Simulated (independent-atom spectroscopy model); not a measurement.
## Neutron scattering length density of BiPd₂Pb

Material: BiPd₂Pb, density 12.683 g/cm³ (from a cell in the Crystallography Open Database). Computed from tabulated neutron scattering lengths and cross sections; absorption goes as the wavelength, and magnetic scattering is left out.

Wavelength 1.798 Å.

* Scattering length density: 3.61 × 10⁻⁶ Å⁻²
* Critical q: 0.0135 Å⁻¹
* Absorption coefficient: 0.170 cm⁻¹
* Incoherent coefficient: 0.00240 cm⁻¹
* N × coherent cross section (no crystal structure): 0.353 cm⁻¹
* 1/e length, absorption and incoherent: 58.0 mm
* X-ray scattering length density at Cu Kα (rₑNΣf₁, Henke): 85.5 × 10⁻⁶ Å⁻²
